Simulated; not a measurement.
The system is NiO2.

```xyz
3
Lattice="2.4377 -1.4070 0.0000 2.4377 1.4070 0.0000 -1.6073 0.0000 4.5253" Properties=species:S:1:pos:R:3 pbc="T T T"
Ni    0.0000    0.0000    0.0000
O     0.0413    0.0000    3.4800
O     3.2268    0.0000    1.0453
```

Base run:

```yaml
Program: an electronic-structure code
Functional: r2SCAN
Potentials_or_basis: all-electron LAPW, scalar-relativistic
Cutoff: 417 eV (chosen from the basis error)
Basis_error_allowed: 0.002 eV/atom
k_mesh: 11 × 11 × 6
Occupations: fermi-dirac, width 0.05 eV
Spin: collinear spin, ferromagnetic start
Starting_moments: "[1.0, 0.0, 0.0] μB"
```

Its results: band gap on the k mesh 1.14 eV, indirect (least direct gap 1.30 eV); pressure -18.4 GPa; net moment 0.00 μB per cell; largest force 2.221 eV/Å.

**Question.** The run is repeated on the same cell with these changes: functional from r2SCAN to LDA. What comes out?

**Answer.** Band gap on the k mesh 0.61 eV, indirect (least direct gap 0.76 eV); pressure -23.8 GPa; net moment 0.00 μB per cell; largest force 2.433 eV/Å.

r2SCAN gives the wider gap, since meta-GGAs in the generalised Kohn-Sham scheme recover part of the derivative discontinuity.

Caveats: forces of over 1 eV/Å show positions far from the minimum, so gaps and moduli don't describe the material at rest; the starting moments weren't kept.

A k mesh can miss the band edges.

Wall time of the runs with 3 atoms in the input: LDA band structure, 48 s; r2SCAN band structure, 70 s. They ran on 4 threads of Arm Neoverse V1. Launch command: `dft run input.yaml --threads 4 --pin off --max-ram 12288MiB --backend cpu --events-out ev --progress --plain --runs-dir out`. The times give a sense of scale, and aren't a controlled comparison. The hosts were shared, so the times are rough. The program was a development build.
